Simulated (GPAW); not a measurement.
Runs of GPAW 26.7.0 on ZnS (Wurtzite-2H). The structure is hexagonal, space group P6_3mc (No. 186). The conventional cell has a = 3.811 Å, b = 3.811 Å, c = 6.234 Å, α = 90.00°, β = 90.00°, γ = 120.00°. Zn (site symmetry 3m) is surrounded by 4 S at 2.31 to 2.40 Å. S (site symmetry 3m) is surrounded by 4 Zn at 2.31 to 2.40 Å. 

| task | level | potentials or basis | cell | k mesh | smearing | maxiter | supercell | supercell k mesh | displacement | relaxed first | other keys | gap on the mesh (eV) | pressure (GPa) | V0 of scaled cells (Å³/atom) | relaxed volume (Å³/atom) | B0 (GPa) |
| --- | --- | --- | --- | --- | --- | --- | --- | --- | --- | --- | --- | --- | --- | --- | --- | --- |
| equation of state | C09-vdW | GPAW PAW data sets (gpaw-data 1.2.1), pw | as given | 6 × 6 × 3 | fermi-dirac 0.05 eV | 150 | - | - | - | - | - | - | - | 19.75 | - | (b) |
| phonons | LDA | the program's PAW data sets (release 1.2.1) made for this functional, pw | atoms relaxed | 7 × 7 × 4 | fermi-dirac 0.15 eV | 50 | 1 × 1 × 1 | 7 × 7 × 4 | 0.03 | ions | several, not listed | 1.96 | -4.4 | - | - | - |
| relaxation of cell and atoms | PBE | GPAW PAW data sets (gpaw-data 1.2.1), pw | relaxed | 6 × 6 × 3 | fermi-dirac 0.05 eV | 150 | - | - | - | - | - | 2.08 | -0.1 | - | 20.21 | - |
| relaxation of cell and atoms | PBE+D3(BJ) | GPAW PAW data sets (gpaw-data 1.2.1), pw | relaxed | 6 × 6 × 3 | fermi-dirac 0.05 eV | 150 | - | - | - | - | - | (a) | 0.0 | - | 19.45 | - |
| equation of state | vdW-DF-cx | GPAW PAW data sets (gpaw-data 1.2.1), pw | as given | 6 × 6 × 3 | fermi-dirac 0.05 eV | 150 | - | - | - | - | - | - | - | 19.93 | - | (c) |

Alike in all rows: no spin polarisation; cutoff (eV) 600.

Estimate the missing entries.

(a) 2.23; (b) 74; (c) 72.

Caveats: the cell was scaled at fixed shape and fractional positions, which overstates the stiffness of a crystal with free parameters, most of all of layers and chains (some runs); the PAW data sets were made with another functional, which shifts forces and pressure a little (some runs); the real-space grid changes only in steps as the cell moves (some runs); the cell is more than 3 GPa from zero pressure, which shifts response properties (some runs); the LO-TO splitting is left out (some runs).

Timing: the LDA phonon run behind this took 11 min on one thread of Intel Xeon Platinum 8488C (Sapphire Rapids). The host was shared with other jobs, which can slow a run.
